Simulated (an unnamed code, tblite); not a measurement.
## A script for HgTe (GFN2-xTB)

These are simulated results from tblite 0.8.0, not measurements. The cell began as a database structure and was relaxed with r2SCAN+rVV10 in plane waves (unnamed code). All runs are without spin polarisation.

The symmetry is P3_121 (No. 152, trigonal); a = 4.563 Å, c = 10.291 Å in the conventional setting, 30.93 Å³ an atom. Hg has 4 Te at 2.72–3.21 Å; Te has 4 Hg at 2.72–3.21 Å.

tblite solves periodic systems at the zone centre alone, so the script builds a cluster of 3×3×1 conventional cells (54 atoms), which folds in a coarse mesh of k points.

run.py reads:

```python
import json
from ase import Atoms
from ase.build import make_supercell
from ase.units import Bohr, GPa, Hartree
from tblite.interface import Calculator

atoms = Atoms(['Hg', 'Hg', 'Hg', 'Te', 'Te', 'Te'],
              cell=[[4.56306037, 0.0, 0.0], [-2.28153018, 3.9517262, 0.0], [0.0, 0.0, 10.29142115]],
              scaled_positions=[[0.332001732, 0.332001732, 0.0], [0.0, 0.667998268, 0.666666667], [0.667998268, 0.0, 0.333333333], [0.470896273, 0.470896273, 0.5], [0.0, 0.529103727, 0.166666667], [0.529103727, 0.0, 0.833333333]],
              pbc=True)
cluster = make_supercell(atoms, [[3, 0, 0], [0, 3, 0], [0, 0, 1]])
calc = Calculator('GFN2-xTB', cluster.numbers, cluster.positions / Bohr, lattice=cluster.cell[:] / Bohr, periodic=cluster.pbc)
calc.set('temperature', 0.02 / Hartree)
calc.set('max-iter', 150)
res = calc.singlepoint()
levels = res.get('orbital-energies') * Hartree
nv = round(res.get('orbital-occupations').sum() / 2)
cells = len(cluster) // len(atoms)
out = {'energy_per_cell': res.get('energy') * Hartree / cells, 'homo': levels[nv - 1], 'lumo': levels[nv],
       'stress': (-res.get('virial') * Hartree / cluster.get_volume() / GPa).tolist(), 'charges': res.get('charges')[:len(atoms)].tolist(), 'electrons': 2 * nv / cells}
json.dump(out, open('results.json', 'w'))
for key, value in out.items():
    print(key, value)
```

Command: `python run.py`.

What it printed:

```
------------------------------------------------------------
  cycle        total energy    energy error   density error
------------------------------------------------------------
      1     -105.2207323918  -1.0547624E+02   3.0834296E-01
      2     -105.4911542653  -2.7042187E-01   2.9804933E-01
      3     -106.2675632814  -7.7640902E-01   2.2664998E-01
      4     -104.2802848329   1.9872784E+00   3.0555106E-01
      5     -105.3048762871  -1.0245915E+00   2.1334588E-01
      6     -106.3493207791  -1.0444445E+00   1.2222668E-01
      7     -106.3300403227   1.9280456E-02   1.1661498E-01
      8     -106.1107899467   2.1925038E-01   1.2550870E-01
      9     -106.3127388641  -2.0194892E-01   1.1190766E-01
     10     -105.8456383530   4.6710051E-01   1.1664341E-01
     11     -106.4359180107  -5.9027966E-01   6.5832279E-02
     12     -106.2980275786   1.3789043E-01   7.4551949E-02
     13     -106.3450862283  -4.7058650E-02   6.9634068E-02
     14     -106.2701863300   7.4899898E-02   6.8791918E-02
     15     -106.4396344972  -1.6944817E-01   5.0921622E-02
     16     -106.4384003288   1.2341684E-03   5.6387342E-02
     17     -106.4418781180  -3.4777891E-03   5.6628833E-02
     18     -106.4286299186   1.3248199E-02   5.8152945E-02
     19     -106.4171084015   1.1521517E-02   4.7062963E-02
     20     -106.3422642058   7.4844196E-02   4.4652343E-02
     21     -106.4658935298  -1.2362932E-01   3.2168285E-02
     22     -106.4680168578  -2.1233280E-03   1.8032240E-02
     23     -106.4736762913  -5.6594335E-03   1.2391774E-02
     24     -106.4741543841  -4.7809274E-04   1.0947907E-02
     25     -106.4739718710   1.8251309E-04   1.0537941E-02
     26     -106.4743644006  -3.9252963E-04   9.2647186E-03
     27     -106.4740348455   3.2955510E-04   9.9840155E-03
     28     -106.4742341155  -1.9927001E-04   1.2437473E-02
     29     -106.4733409918   8.9312371E-04   1.0131013E-02
     30     -106.4743454995  -1.0045077E-03   5.1959084E-03
     31     -106.4744026477  -5.7148160E-05   4.3664936E-03
     32     -106.4746209602  -2.1831253E-04   4.6213964E-03
     33     -106.4746137787   7.1815121E-06   3.2278347E-03
     34     -106.4746160554  -2.2766905E-06   2.5544134E-03
     35     -106.4746355927  -1.9537266E-05   1.0847078E-03
     36     -106.4746716879  -3.6095285E-05   8.2260988E-04
     37     -106.4746738920  -2.2040256E-06   9.1731938E-04
     38     -106.4746340894   3.9802616E-05   1.2401980E-03
     39     -106.4746686454  -3.4555996E-05   1.3814433E-03
     40     -106.4746679004   7.4497383E-07   1.0825689E-03
     41     -106.4746705653  -2.6649568E-06   8.8171699E-04
     42     -106.4746713278  -7.6249451E-07   5.2882648E-04
     43     -106.4746746383  -3.3104446E-06   4.1851336E-04
     44     -106.4746753525  -7.1418937E-07   3.1597848E-04
     45     -106.4746756257  -2.7324843E-07   3.1424962E-04
     46     -106.4746756961  -7.0361580E-08   3.2126978E-04
     47     -106.4746759930  -2.9691536E-07   3.1291377E-04
     48     -106.4746760814  -8.8429260E-08   2.7487864E-04
     49     -106.4746760773   4.1099355E-09   2.7781804E-04
     50     -106.4746761594  -8.2083815E-08   2.8361766E-04
     51     -106.4746758940   2.6543938E-07   2.9108672E-04
     52     -106.4746760848  -1.9085707E-07   2.8865199E-04
     53     -106.4746760974  -1.2569473E-08   2.7564078E-04
     54     -106.4746759249   1.7250690E-07   3.3094835E-04
     55     -106.4746761745  -2.4963924E-07   3.3175580E-04
     56     -106.4746760069   1.6766393E-07   3.0975641E-04
     57     -106.4746762090  -2.0216289E-07   3.0537043E-04
     58     -106.4746764810  -2.7201357E-07   2.0507131E-04
     59     -106.4746764193   6.1759778E-08   2.0473627E-04
     60     -106.4746766128  -1.9349082E-07   2.4873616E-04
     61     -106.4746768611  -2.4833042E-07   1.8550598E-04
     62     -106.4746769250  -6.3904039E-08   1.1517926E-04
     63     -106.4746769165   8.4430383E-09   1.1008397E-04
     64     -106.4746769406  -2.4001139E-08   1.0967821E-04
     65     -106.4746769941  -5.3579058E-08   1.5169575E-04
     66     -106.4746769972  -3.1180321E-09   1.4314481E-04
     67     -106.4746770329  -3.5694526E-08   1.2959619E-04
     68     -106.4746770321   8.5738350E-10   1.2254552E-04
     69     -106.4746770219   1.0147147E-08   1.0944530E-04
     70     -106.4746770519  -2.9967183E-08   1.2216300E-04
     71     -106.4746770738  -2.1918098E-08   1.7646280E-04
     72     -106.4746770423   3.1560560E-08   9.0677835E-05
     73     -106.4746770853  -4.2993136E-08   7.0388561E-05
     74     -106.4746771212  -3.5969833E-08   8.7845024E-05
     75     -106.4746771401  -1.8843622E-08   6.7911374E-05
     76     -106.4746771535  -1.3474946E-08   4.2957258E-05
     77     -106.4746771519   1.6177211E-09   4.7499159E-05
     78     -106.4746771538  -1.8591919E-09   5.0373308E-05
     79     -106.4746771528   1.0209646E-09   4.2898102E-05
     80     -106.4746771536  -8.6585317E-10   4.3319810E-05
     81     -106.4746771536   4.4295234E-11   4.3119186E-05
     82     -106.4746771520   1.5430714E-09   4.9641286E-05
     83     -106.4746771486   3.4281697E-09   4.6936723E-05
     84     -106.4746771479   7.5166895E-10   5.4087472E-05
     85     -106.4746771413   6.6072232E-09   4.3390333E-05
     86     -106.4746771503  -9.0106482E-09   3.5693684E-05
     87     -106.4746771520  -1.6934933E-09   4.5857601E-05
     88     -106.4746771555  -3.5501841E-09   4.1174094E-05
     89     -106.4746771517   3.8178314E-09   4.6260277E-05
     90     -106.4746771523  -5.8258820E-10   4.5904216E-05
     91     -106.4746771532  -9.4064490E-10   4.0404436E-05
     92     -106.4746771508   2.3846525E-09   4.6608542E-05
     93     -106.4746771537  -2.8925058E-09   4.7737868E-05
     94     -106.4746771593  -5.6072196E-09   4.0676880E-05
     95     -106.4746771611  -1.8014390E-09   3.7464674E-05
     96     -106.4746771650  -3.9011780E-09   2.8887500E-05
     97     -106.4746771638   1.1998935E-09   2.8659321E-05
     98     -106.4746771645  -6.8725114E-10   2.7411906E-05
     99     -106.4746771649  -3.4040681E-10   2.7971651E-05
    100     -106.4746771648   7.2105877E-11   2.9805590E-05
    101     -106.4746771658  -9.7482200E-10   2.8815713E-05
    102     -106.4746771671  -1.3819630E-09   2.7197611E-05
    103     -106.4746771674  -2.2659208E-10   1.9726303E-05
------------------------------------------------------------

energy_per_cell -321.9248380245827
homo -7.282999200926576
lumo -7.159125999108358
stress [[5.1486212266034315, -0.0005995927462763093, -6.420316796725276e-05], [-0.0005995927462762332, 5.147952646650161, 2.7944034142603697e-05], [-6.420316796731433e-05, 2.79440341425278e-05, 7.002250889319747]]
charges [0.1057382321884851, 0.10576299583835058, 0.10576747868805264, -0.10573881713130558, -0.10580459977974402, -0.10577526691807446]
electrons 24.0
```

The cycle table is in hartree for the whole cluster, and the lines after it are in eV (the energy for one cell). The printed stress is in GPa and positive in compression, and the pressure is its mean diagonal.

GFN2-xTB gives a gap of 0.12 eV. On the same cell, plane-wave PBE (unnamed code, 6×6×4 k points and the special points) gives a gap of 0.55 eV and r2SCAN a gap of 0.75 eV; on shared hosts these took about 31 and 66 core-seconds on the 6-atom cell. Spin-orbit coupling, left out in all these runs, can cut or reorder the gap by tenths of an eV, up to about 1 eV with Pb or Bi. xTB was fitted to molecules, so gaps, charges and pressures of solids can be far off, and the gap also depends on the size of the cluster.

The pressure on this cell is 5.8 GPa (positive in compression).

xTB was fitted mostly to molecules, and a small cluster samples few k points, so gaps, pressures and kinks along a curve can be far from a solid's.

Spin-orbit coupling is left out; in compounds of Pb, Bi, Tl or Hg it can lower a gap by up to about 1 eV, split its edges or invert the bands.
